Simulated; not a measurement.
**A run on Bi6P4PbO20**

```yaml
crystal:
  lattice:
    - [7.029, 0.0, 0.0]
    - [-2.8653918903, 7.0682853872, 0.0]
    - [-0.5496514703, -3.1959130727, 8.6821568111]
  atoms:
    - { symbol: Bi, position: [0.66748, 0.37498, 0.49222] }
    - { symbol: Bi, position: [0.33252, 0.62502, 0.50778] }
    - { symbol: Bi, position: [0.43446, 0.28404, 0.08482] }
    - { symbol: Bi, position: [0.56554, 0.71596, 0.91518] }
    - { symbol: Bi, position: [0.19417, 0.19447, 0.67208] }
    - { symbol: Bi, position: [0.80583, 0.80553, 0.32792] }
    - { symbol: P, position: [0.0494, 0.7672, 0.7581] }
    - { symbol: P, position: [0.9506, 0.2328, 0.2419] }
    - { symbol: P, position: [0.3458, 0.9004, 0.2577] }
    - { symbol: P, position: [0.6542, 0.0996, 0.7423] }
    - { symbol: Pb, position: [0.0, 0.5, 0.0] }
    - { symbol: O, position: [0.5575, 0.5316, 0.3685] }
    - { symbol: O, position: [0.4425, 0.4684, 0.6315] }
    - { symbol: O, position: [0.129, 0.758, 0.2818] }
    - { symbol: O, position: [0.871, 0.242, 0.7182] }
    - { symbol: O, position: [0.2151, 0.68, 0.762] }
    - { symbol: O, position: [0.7849, 0.32, 0.238] }
    - { symbol: O, position: [0.324, 0.407, 0.8971] }
    - { symbol: O, position: [0.676, 0.593, 0.1029] }
    - { symbol: O, position: [0.876, 0.669, 0.8411] }
    - { symbol: O, position: [0.124, 0.331, 0.1589] }
    - { symbol: O, position: [0.351, 0.833, 0.0852] }
    - { symbol: O, position: [0.649, 0.167, 0.9148] }
    - { symbol: O, position: [0.368, 0.1178, 0.3173] }
    - { symbol: O, position: [0.632, 0.8822, 0.6827] }
    - { symbol: O, position: [0.954, 0.7112, 0.5886] }
    - { symbol: O, position: [0.046, 0.2888, 0.4114] }
    - { symbol: O, position: [0.519, 0.878, 0.3517] }
    - { symbol: O, position: [0.481, 0.122, 0.6483] }
    - { symbol: O, position: [0.144, 0.9962, 0.8322] }
    - { symbol: O, position: [0.856, 0.0038, 0.1678] }
kpoints:
  mp_grid: { grid: [3, 3, 3] }
scf:
  occupations: { method: fermi_dirac, width: 0.02 }
hamiltonian:
  xc: pbe
  pseudopotentials: { kind: nc }
output:
  forces: true
  stress: true
  populations: true
  efg:
    quadrupole_moments_barn: { Bi: -0.516, O: -0.02558 }
    contact_densities: true
```

```sh
dft run input.yaml --threads 1 --pin off --max-ram 3072MiB --backend cpu --events-out ev --progress --plain --runs-dir out
```

(1) Does this calculation finish, and if not, why?

## Answers

(1) The input was rejected before any iteration. The program says:

```
Error: output.efg without hamiltonian.pseudopotentials.kind: paw|paw_fr|all_electron or hamiltonian.pseudopotentials.kind: all_electron — the all-electron EFG reconstruction needs the PAW one-centre densities; drop the efg request, or set kind: paw (paw_fr under spin-orbit coupling) (under a functional that reads the kinetic-energy density, kind: paw is refused in some combinations and carries risks of its own in the rest: see hamiltonian.xc for the refusals and hamiltonian.pseudopotentials.kind for the risks, both in the input reference; kind: paw is refused beside gw.static_remainder)
```

Against a sound input the change was `hamiltonian.pseudopotentials`: {kind: paw} → {kind: nc}.

With the sound settings the run converges and gives V_zz (10²¹ V/m²) Bi1 -42.6 (η 0.26), Bi3 -28.0 (η 0.18), Bi5 -57.6 (η 0.39), P7 -0.66 (η 0.59), P9 -1.32 (η 0.46), Pb 9.58 (η 0.88), among others; a site carries the number of its first atom in the input. At this cell the principal stresses reach 6 GPa in size with PBE, which can matter for small gradients. The largest force is 1.5 eV/Å, so the atoms aren't at the calculated equilibrium and relaxing them would move these values. Spin–orbit coupling is left out, which by the program's warning shifts gradients at and beside heavy atoms such as Bi and Pb by some per cent, and by up to a factor of two.
